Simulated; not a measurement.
## MgPd under changes of volume

One of the cells (15.777 Å³/atom); the others are scaled copies at fixed shape and fractional positions:

```xyz
2
Lattice="3.1600 0.0000 0.0000 0.0000 3.1600 0.0000 0.0000 0.0000 3.1600" Properties=species:S:1:pos:R:3 pbc="T T T"
Pd    1.5800    1.5800    1.5800
Mg    0.0000    0.0000    0.0000
```

| Item | Value |
| --- | --- |
| Program | unnamed code |
| Functional | PBE |
| Potentials or basis | built-in PAW |
| Cutoff | 420 eV (not typed: the program's choice for these potentials) |
| k mesh | 8 × 8 × 8 |
| Occupations | fermi-dirac, width 0.05 eV |
| Spin | no spin polarisation |

```csv
volume (Å³/atom),energy over the lowest point (meV/atom),pressure (GPa)
14.831,40.51,10.2
15.146,23.14,7.5
15.462,10.95,5.0
15.777,?,?
16.093,0.00,0.7
16.408,0.34,-1.0
16.724,4.03,-2.7
```

**Question.** What does the run at 15.777 Å³/atom give?

**Answer.** Energy over the lowest point 3.39 meV/atom; pressure 2.7 GPa.

Worked out: A Birch-Murnaghan fit of order 3 (a polynomial in V^(-2/3)) to the other rows has its minimum at 16.22 Å³/atom with B0 = V·E''(V) = 93 GPa and B' = 4.6. It gives 3.40 meV/atom at 15.777 Å³/atom, against the run's 3.39, and -dE/dV = 2.7 GPa, against 2.7.

Energies are extrapolated to zero smearing.

Run times: 7 timed runs behind this (PBE single point; inputs of 2 atoms) took 0.72 to 0.98 s of wall time each (median 0.75 s), on 2 threads of Arm Neoverse V1. Launch command: `dft run input.yaml --threads 2 --pin off --max-ram 5120MiB --backend cpu --events-out ev --progress --plain --runs-dir out`. The hosts were shared with other jobs. The program was a development build.
